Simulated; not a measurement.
The system is NbRu.

```
CELL_PARAMETERS angstrom
3.18400 0.00000 0.00000
0.00000 3.18400 0.00000
0.00000 0.00000 3.18400
ATOMIC_POSITIONS crystal
Ru 0.50000 0.50000 0.50000
Nb 0.00000 0.00000 0.00000
```

| Property | Result |
| --- | --- |
| Program | unnamed code |
| Task | single point |
| Functional | PBEsol |
| Potentials or basis | built-in PAW |
| Cutoff | 420 eV (not typed: the program's choice for these potentials) |
| k mesh | 8 × 8 × 8 |
| Occupations | fermi-dirac, width 0.05 eV |
| Spin | no spin polarisation |

On this cell: pressure -9.6 GPa; largest force zero by symmetry; band gap on the k mesh none (metal or under the smearing width).

The same run follows on a disturbed copy (atoms moved at random, drawn with an rms of 0.05 Å):

```
Ru Nb
1.0
     3.18400    0.00000    0.00000
     0.00000    3.18400    0.00000
     0.00000    0.00000    3.18400
Ru Nb
1 1
Direct
  0.50359 0.50824 0.50945
  0.00849 0.99990 0.00095
```

Task: What does the disturbed cell give?

Result: The energy (extrapolated to zero smearing) moves by +0.6 meV/atom; pressure -9.5 GPa; largest force 0.068 eV/Å; band gap on the k mesh none (metal or under the smearing width).

Forces on the atoms (eV/Å):
```
Ru   0.026 -0.044 -0.045
Nb  -0.026  0.044  0.045
```

Caveats: the PAW data sets come from PBE, with cores solved anew for the run's functional, which leaves a small shift of forces and pressure.

Cost: of two timed runs behind this (PBEsol single point; inputs of 2 atoms), the shorter needed 1.6 s of wall time and the longer 15 s, on one thread of Intel Xeon at 2.3 GHz. Launch command: `dft run input.yaml --threads 1 --pin off --max-ram 3584MiB --backend cpu --events-out ev --progress --plain --runs-dir out`. The hosts were shared, and the program was a development build.
